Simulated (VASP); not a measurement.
# Mg3Sb2 (P-3m1) in VASP: settings compared

Aim: see how the results for Mg3Sb2 move with the level of theory and the settings. Levels: PBE, PBE+D3. Tasks: single point, relaxation of cell and atoms.

All numbers are computed with VASP 6.6.1; they aren't measurements. Logs are shortened: lines on timing, memory, paths and dates and some standing lists are left out, and cuts for length are marked.

### 1 The structure

The structure is trigonal, space group P-3m1 (No. 164). The conventional cell has a = 4.582 Å, b = 4.582 Å, c = 7.244 Å, α = 90.00°, β = 90.00°, γ = 120.00°. Sb (site symmetry 3m) has 7 Mg at 2.82 to 3.15 Å as nearest neighbours. Mg (site symmetry -3m) is surrounded by 6 Sb at 3.15 Å. Mg (site symmetry 3m) is surrounded by 4 Sb at 2.82 to 2.86 Å.

### 2 Single point, PBE

File INCAR:

```
SYSTEM = Mg3Sb2
PREC = Accurate
ENCUT = 520
EDIFF = 1E-6
ISMEAR = 0
SIGMA = 0.014
LREAL = .FALSE.
LASPH = .TRUE.
NELM = 80
ALGO = Normal
ISIF = 2
LWAVE = .FALSE.
LCHARG = .FALSE.
GGA = PE
NBANDS = 16
```

File KPOINTS:

```
Automatic mesh
0
G
  7 7 4
  0 0 0
```

File POSCAR:

```
Mg3Sb2
1.0
    4.5820000000      0.0000000000      0.0000000000
   -2.2910000000      3.9681284001      0.0000000000
    0.0000000000      0.0000000000      7.2440000000
Sb Mg
2 3
Direct
    0.6666666667      0.3333333333      0.7650000000
    0.3333333333      0.6666666667      0.2350000000
    0.0000000000      0.0000000000      0.0000000000
    0.6666666667      0.3333333333      0.3700000000
    0.3333333333      0.6666666667      0.6300000000
```

Potentials or basis: VASP PAW PBE potentials, release 64 (Sb, Mg).

Command:

```bash
$ cat potpaw_PBE.64/Sb/POTCAR potpaw_PBE.64/Mg/POTCAR > POTCAR
$ mpirun -np 1 vasp_std > vasp.out
```

OUTCAR:

```text
SYSTEM = Mg3Sb2
   PREC = Accurate
   ENCUT = 520
   EDIFF = 1E-6
   ISMEAR = 0
   LREAL = .FALSE.
   LASPH = .TRUE.
   NELM = 80
   ISIF = 2
   GGA = PE

 ion  position               nearest neighbor table
   1  0.667  0.333  0.765-   5 2.82   5 2.82   5 2.82   4 2.86   3 3.15   3 3.15   3 3.15
   2  0.333  0.667  0.235-   4 2.82   4 2.82   4 2.82   5 2.86   3 3.15   3 3.15   3 3.15
   3  0.000  0.000  0.000-   1 3.15   2 3.15   2 3.15   1 3.15   1 3.15   2 3.15
   4  0.667  0.333  0.370-   2 2.82   2 2.82   2 2.82   1 2.86   5 3.25   5 3.25   5 3.25
   5  0.333  0.667  0.630-   1 2.82   1 2.82   1 2.82   2 2.86   4 3.25   4 3.25   4 3.25

  LATTYP: Found a hexagonal cell.
 ALAT       =     4.5820000000
 C/A-ratio  =     1.5809690092

  Lattice vectors:

 A1 = (   4.5820000000,   0.0000000000,   0.0000000000)
 A2 = (  -2.2910000000,   3.9681284001,   0.0000000000)
 A3 = (   0.0000000000,   0.0000000000,   7.2440000000)

Analysis of symmetry for initial positions (statically):
=====================================================================
 Subroutine PRICEL returns:
 Original cell was already a primitive cell.

 Routine SETGRP: Setting up the symmetry group for a
 hexagonal supercell.

 Subroutine GETGRP returns: Found 12 space group operations
 (whereof 12 operations were pure point group operations)
 out of a pool of 24 trial point group operations.

The static configuration has the point symmetry D_3d.

Analysis of symmetry for dynamics (positions and initial velocities):
=====================================================================
 Subroutine PRICEL returns:
 Original cell was already a primitive cell.

 Routine SETGRP: Setting up the symmetry group for a
 hexagonal supercell.

 Subroutine GETGRP returns: Found 12 space group operations
 (whereof 12 operations were pure point group operations)
 out of a pool of 24 trial point group operations.

The dynamic configuration has the point symmetry D_3d.

 Subroutine INISYM returns: Found 12 space group operations
 (whereof 12 operations are pure point group operations),
 and found     1 'primitive' translations

----------------------------------------------------------------------------------------

                                     Primitive cell

  volume of cell :     131.7101

  direct lattice vectors                    reciprocal lattice vectors
     4.582000000  0.000000000  0.000000000     0.218245308  0.126003987  0.000000000
    -2.291000000  3.968128400  0.000000000     0.000000000  0.252007974  0.000000000
     0.000000000  0.000000000  7.244000000     0.000000000  0.000000000  0.138045279

  length of vectors
     4.582000000  4.582000000  7.244000000     0.252007974  0.252007974  0.138045279

  position of ions in fractional coordinates (direct lattice)
     0.666666667  0.333333333  0.765000000
     0.333333333  0.666666667  0.235000000
     0.000000000  0.000000000  0.000000000
     0.666666667  0.333333333  0.370000000
     0.333333333  0.666666667  0.630000000

  ion indices of the primitive-cell ions
   primitive index   ion index
                 1           1
                 2           2
                 3           3
                 4           4
                 5           5

----------------------------------------------------------------------------------------

 KPOINTS: Automatic mesh

Automatic generation of k-mesh.
 Grid dimensions read from file:
 generate k-points for:    7    7    4

 Generating k-lattice:

  Cartesian coordinates                     Fractional coordinates (reciprocal lattice)
     0.031177901  0.018000570  0.000000000     0.142857143  0.000000000  0.000000000
     0.000000000  0.036001139  0.000000000     0.000000000  0.142857143  0.000000000
     0.000000000  0.000000000  0.034511320     0.000000000  0.000000000  0.250000000

  Length of vectors
     0.036001139  0.036001139  0.034511320

  Shift w.r.t. Gamma in fractional coordinates (k-lattice)
     0.000000000  0.000000000  0.000000000

 Subroutine IBZKPT returns following result:
 ===========================================

 Found     28 irreducible k-points:

 Following reciprocal coordinates:
            Coordinates               Weight
  0.000000  0.000000  0.000000      1.000000
  0.142857 -0.000000  0.000000      6.000000
  0.285714 -0.000000  0.000000      6.000000
  0.428571 -0.000000  0.000000      6.000000
  0.142857  0.142857  0.000000      6.000000
  0.285714  0.142857  0.000000     12.000000
[... 16 lines left out ...]
  0.285714 -0.000000  0.500000      6.000000
  0.428571 -0.000000  0.500000      6.000000
 [... further k-points ...]
   k-points           NKPTS =     28   k-points in BZ     NKDIM =     28   number of bands    NBANDS=     16
   number of dos      NEDOS =    301   number of ions     NIONS =      5
   total plane-waves  NPLWV =  69984
   dimension x,y,z NGX =    36 NGY =   36 NGZ =   54
   dimension x,y,z NGXF=    72 NGYF=   72 NGZF=  108
   ions per type =               2   3
   NGX,Y,Z   is equivalent  to a cutoff of  13.06, 13.06, 12.39 a.u.
   NGXF,Y,Z  is equivalent  to a cutoff of  26.12, 26.12, 24.79 a.u.
 SYSTEM =  Mg3Sb2
   PREC   = accura    normal or accurate (medium, high low for compatibility)
   ISTART =      0    job   : 0-new  1-cont  2-samecut
   ICHARG =      2    charge: 1-file 2-atom 10-const
   ISPIN  =      1    spin polarized calculation?
   LNONCOLLINEAR =      F non collinear calculations
   LSORBIT =      F    spin-orbit coupling
   LASPH  =      T    aspherical Exc in radial PAW
   ENCUT  =  520.0 eV  38.22 Ry    6.18 a.u.   8.52  8.52 13.47*2*pi/ulx,y,z
   NELM   =     80;   NELMIN=  2; NELMDL= -5     # of ELM steps
   EDIFF  = 0.1E-05   stopping-criterion for ELM
   LREAL  =      F    real-space projection
   EDIFFG = 0.1E-04   stopping-criterion for IOM
   NSW    =      0    number of steps for IOM
   IBRION =     -1    ionic relax: 0-MD 1-quasi-New 2-CG
   NFREE  =      0    steps in history (QN), initial steepest desc. (CG)
   ISIF   =      2    stress and relaxation
   ISYM   =      2    0-nonsym 1-usesym 2-fastsym
   POTIM  = 0.5000    time-step for ionic-motion
   TEBEG  =    0.0;   TEEND  =   0.0 temperature during run
   PSTRESS=    0.0 pullay stress
   NELECT =      16.0000    total number of electrons
   NUPDOWN=      -1.0000    fix difference up-down
   EMIN   =  10.00;   EMAX   =-10.00  energy-range for DOS
   EFERMI =   0.00;   METHOD = LEGACY
   ISMEAR =     0;   SIGMA  =   0.01  broadening in eV -4-tet -1-fermi 0-gaus
   EFERMI_NEDOS =   21; number of points for ismear=-14 and -15
   IALGO  =     38    algorithm
   IMIX   =      4    mixing-type and parameters
     AMIX     =   0.40;   BMIX     =  1.00
     AMIX_MAG =   1.60;   BMIX_MAG =  1.00
  volume/ion in A,a.u.               =      26.34       177.76
  Fermi-wavevector in a.u.,A,eV,Ry     =   0.810790  1.532171  8.944205  0.657381
  Thomas-Fermi vector in A             =   1.920030
   LORBIT       =      0    0 simple, 1 ext, 2 COOP (PROOUT), +10 PAW based schemes
   GGA     = PE    functional components
   LHFCALC =     F    Hartree Fock is set to
   AEXX    =    0.0000 exact exchange contribution
   IVDW    =     0    specifies the selected vdW correction
   LEPSILON=     F    determine dielectric tensor
   LRPA    =     F    only Hartree local field effects (RPA)
 non-spin polarized calculation
 Gauss-broadening in eV      SIGMA  =   0.01
  energy-cutoff  :      520.00
  volume of cell :      131.71
 maximum number of plane-waves:      3591
 NGX is ok and might be reduce to    36
   NGX = 17   NGY = 17   NGZ = 27

 number of electron      15.9999999 magnetization

 Free energy of the ion-electron system (eV)
  ---------------------------------------------------
  ext. energy  EPLUGINS =         0.00000000
  ---------------------------------------------------
  free energy    TOTEN  =       -14.60393185 eV

  energy without entropy =      -14.60393185  energy(sigma->0) =      -14.60393185

 E-fermi :   4.4227     XC(G=0):  -8.7633

 val. band max:        4.3411844562   @ k =   0.0000   0.0000   0.0000
 cond. band min:       4.6829467260   @ k =   0.0000   0.4286   0.2500
 fundamental gap:      0.3417622698
 Fermi energy:         4.4226800548

 k-point     1 :       0.0000    0.0000    0.0000
  band No.  band energies     occupation
      1      -5.8629      2.00000
      2      -4.6475      2.00000
      3      -0.4910      2.00000
      4       3.3075      2.00000
      5       3.3075      2.00000
      6       4.0258      2.00000
[... 8 lines left out ...]
     15       8.5014      0.00000
     16       9.4410      0.00000

 k-point     2 :       0.1429   -0.0000    0.0000
  band No.  band energies     occupation
      1      -5.7254      2.00000
      2      -4.5681      2.00000
      3      -0.3164      2.00000
      4       2.2002      2.00000
      5       2.9611      2.00000
      6       2.9639      2.00000
[... 8 lines left out ...]
     15       8.4943      0.00000
     16       8.9077      0.00000

 k-point     3 :       0.2857   -0.0000    0.0000
  band No.  band energies     occupation
      1      -5.3488      2.00000
      2      -4.4001      2.00000
      3       0.1754      2.00000
      4       0.7805      2.00000
      5       1.6450      2.00000
      6       2.4650      2.00000
[... 8 lines left out ...]
     15       9.3241      0.00000
     16       9.4250      0.00000
[... 362 lines left out ...]
 k-point    23 :       0.2857   -0.0000    0.5000
  band No.  band energies     occupation
      1      -4.9422      2.00000
      2      -4.9311      2.00000
      3       0.4702      2.00000
      4       0.7161      2.00000
      5       2.3793      2.00000
      6       2.7193      2.00000
[... 8 lines left out ...]
     15       9.6696      0.00000
     16       9.7691      0.00000

 k-point    24 :       0.4286   -0.0000    0.5000
  band No.  band energies     occupation
      1      -4.6393      2.00000
      2      -4.6067      2.00000
      3      -0.3181      2.00000
      4      -0.0570      2.00000
      5       2.6424      2.00000
      6       2.6967      2.00000
[... 8 lines left out ...]
     15      10.1961      0.00000
     16      10.3681      0.00000

 [... further k-points ...]

------------------------ aborting loop because EDIFF is reached ----------------------------------------

  FORCE on cell =-STRESS in cart. coord.  units (eV):
  Direction    XX          YY          ZZ          XY          YZ          ZX
  --------------------------------------------------------------------------------------
  -------------------------------------------------------------------------------------
  Total        0.5882770      0.5882770      1.1736494      0.0000000      0.0000000      0.0000000
  in kB        7.1560478      7.1560478     14.2767625      0.0000000      0.0000000      0.0000000
  external PRESSURE =       9.5296193 kB  Pullay stress =       0.0000000 kB

 VOLUME and BASIS-vectors are now :
 -----------------------------------------------------------------------------
  energy-cutoff  :      520.00
  volume of cell :      131.71
      direct lattice vectors                 reciprocal lattice vectors
     4.582000000  0.000000000  0.000000000     0.218245308  0.126003987  0.000000000
    -2.291000000  3.968128400  0.000000000     0.000000000  0.252007974  0.000000000
     0.000000000  0.000000000  7.244000000     0.000000000  0.000000000  0.138045279

 POSITION                                       TOTAL-FORCE (eV/Angst)
 -----------------------------------------------------------------------------------
      2.29100      1.32271      5.54166        -0.000000      0.000000      0.497010
     -0.00000      2.64542      1.70234         0.000000     -0.000000     -0.497010
      0.00000      0.00000      0.00000        -0.000000      0.000000      0.000000
      2.29100      1.32271      2.68028        -0.000000      0.000000     -0.152003
     -0.00000      2.64542      4.56372         0.000000      0.000000      0.152003
 -----------------------------------------------------------------------------------
    total drift:                               -0.000000     -0.000000      0.000000

  FREE ENERGIE OF THE ION-ELECTRON SYSTEM (eV)
  ---------------------------------------------------
  free  energy   TOTEN  =       -14.6039318528 eV

  energy  without entropy=      -14.6039318528  energy(sigma->0) =      -14.60393185
```

Run time: 34 s. Hardware: 1 thread of AMD EPYC 9R45 (Zen 5), shared host; peak memory 0.22 GiB.

Results:

```
Free energy            : -14.6039 eV
Pressure               : 1.0 GPa
Largest force          : 0.497 eV/Å
Band gap on the k mesh : 0.34 eV, indirect (least direct gap 1.17 eV)
```

Forces in eV/Å, atoms in the order of the input:
```
Sb   0.000  0.000  0.497
Sb   0.000  0.000 -0.497
Mg   0.000  0.000  0.000
Mg   0.000  0.000 -0.152
Mg   0.000  0.000  0.152
```

Caveat: spin-orbit coupling is left out, which moves the levels of the heavy elements; an odd mesh through Γ misses points on the zone boundary, where band edges often lie.

### 3 Relaxation of cell and atoms, PBE+D3

File INCAR:

```
PREC = Accurate ; ENCUT = 600
EDIFF = 1E-6 ; ISMEAR = -1
SIGMA = 0.05 ; LREAL = False
LASPH = True ; NELM = 80
ALGO = Normal ; ISIF = 3
LWAVE = False ; LCHARG = False
GGA = PE ; IVDW = 11
IBRION = 2 ; NSW = 60
EDIFFG = -0.01
```

File KPOINTS:

```
Automatic mesh
0
Gamma
  7 7 4
```

POSCAR is that of step 2.

Potentials or basis: VASP PAW PBE potentials, release 64 (Sb, Mg).

Command:

```bash
$ cat potpaw_PBE.64/Sb/POTCAR potpaw_PBE.64/Mg/POTCAR > POTCAR
$ mpirun -np 1 vasp_std > vasp.out
```

It took 2.6 min on 1 thread of AMD EPYC 9R45 (Zen 5), shared host; peak memory 0.32 GiB.

It converged, with:

| Quantity | Value |
| --- | --- |
| Free energy | -15.8967 eV |
| Relaxed volume | 25.81 Å³/atom |
| Relaxed cell | a = 4.548 Å, b = 4.548 Å, c = 7.204 Å, α = 90.00°, β = 90.00°, γ = 120.00° |
| Space group after relaxing (to 0.05 Å) | P-3m1 (No. 164) |
| Energy gained by relaxing | 7.7 meV/atom |
| Ionic steps | 9 |
| Pressure after relaxing | 0.0 GPa |
| Largest force after relaxing | 0.008 eV/Å |
| Band gap on the k mesh | 0.23 eV, indirect (least direct gap 1.17 eV) |
| Dispersion energy per atom | -0.254 eV |

Forces on the atoms (eV/Å):
```
Sb   0.000  0.000 -0.002
Sb   0.000  0.000  0.002
Mg   0.000  0.000  0.000
Mg   0.000  0.000  0.008
Mg   0.000  0.000 -0.008
```

Step by step:
```tsv
step	energy change (eV)	largest force (eV/Å)	pressure (GPa)	volume (Å³)
1	0.0000	0.4475	-0.45	131.71
2	-0.0223	0.3052	-0.13	130.30
3	-0.0309	0.1538	0.30	128.74
4	-0.0366	0.0495	-0.07	129.42
5	-0.0373	0.0235	-0.24	129.77
6	-0.0383	0.0101	0.01	128.96
7	-0.0383	0.0109	0.00	129.01
8	-0.0383	0.0111	0.00	129.02
9	-0.0383	0.0080	-0.01	129.03
```

Final structure:
```
Sb Mg
1.0
     4.54773    0.00000    0.00000
    -2.27387    3.93845    0.00000
     0.00000    0.00000    7.20384
Sb Mg
2 3
Direct
  0.66667 0.33333 0.77495
  0.33333 0.66667 0.22505
  0.00000 0.00000 0.00000
  0.66667 0.33333 0.36812
  0.33333 0.66667 0.63188
```

Levels at points of the mesh, in eV from the valence-band top:
| k point | band 5 | band 6 | band 7 | band 8 | band 9 | band 10 | band 11 | band 12 |
| --- | --- | --- | --- | --- | --- | --- | --- | --- |
| (0.00, 0.00, 0.00) | -1.12 | -0.40 | -0.40 | 0.00 | 1.17 | 1.25 | 3.05 | 3.05 |
| (0.00, 0.00, 0.50) | -0.79 | -0.79 | -0.75 | -0.75 | 1.79 | 1.91 | 2.70 | 2.70 |

Caveat: spin-orbit coupling is left out, which moves the levels of the heavy elements; an odd mesh through Γ misses points on the zone boundary, where band edges often lie.
